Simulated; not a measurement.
Set up this calculation, as the native input.

* Task: relaxation of cell and atoms
* Functional: PBE
* Potentials or basis: built-in PAW
* Cutoff: 420 eV (not typed: the program's choice for these potentials)
* k mesh: 13 × 13 × 13
* Occupations: fermi-dirac, width 0.05 eV
* Spin: no spin polarisation

The system is Si.

```xyz
1
Lattice="-1.6269 1.6269 1.3203 1.6269 -1.6269 1.3203 1.6269 1.6269 -1.3203" Properties=species:S:1:pos:R:3 pbc="T T T"
Si    0.0000    0.0000    0.0000
```

This isn't the form of Si at room conditions, which is diamond.

One way to write it, as run:

input.yaml

```yaml
crystal:
  lattice:
    - [-1.62691493, 1.62691493, 1.32032985]
    - [1.62691493, -1.62691493, 1.32032985]
    - [1.62691493, 1.62691493, -1.32032985]
  atoms:
    - { symbol: Si, position: [0.0, 0.0, 0.0] }
hamiltonian:
  xc: pbe
  pseudopotentials: { kind: paw }
kpoints:
  mp_grid: { grid: [13, 13, 13] }
scf:
  occupations: { method: fermi_dirac, width: 0.05 }
output:
  forces: true
  stress: true
  eigenvalues: true
relax:
  f_tol: 0.01
  max_steps: 40
  cell: { stress_tol: 0.05 }
```

Potentials or basis: built-in PAW.

The run is started by

```console
$ dft run input.yaml --threads 2 --pin off --max-ram 5632MiB --backend cpu --events-out ev --progress --plain --runs-dir out
```

Results of the run:

```yaml
Relaxed_volume: 14.51 Å³/atom
Relaxed_cell: a = 2.696 Å, b = 2.696 Å, c = 2.696 Å, α = 103.44°, β = 103.44°, γ = 122.35°
Space_group_after_relaxing_to_0.05_Å: I4/mmm (No. 139)
Energy_gained_by_relaxing: 13.3 meV/atom
Ionic_steps: 7
Pressure_after_relaxing: 0.0 GPa
Band_gap_on_the_k_mesh: none (metal or under the smearing width)
```

Caveat: the plane-wave basis is chosen anew once the cell has moved, so the energies of steps on either side of that aren't comparable.

It took 5.1 s on 2 threads of Arm Neoverse V2 (shared host), peak memory 0.28 GiB.
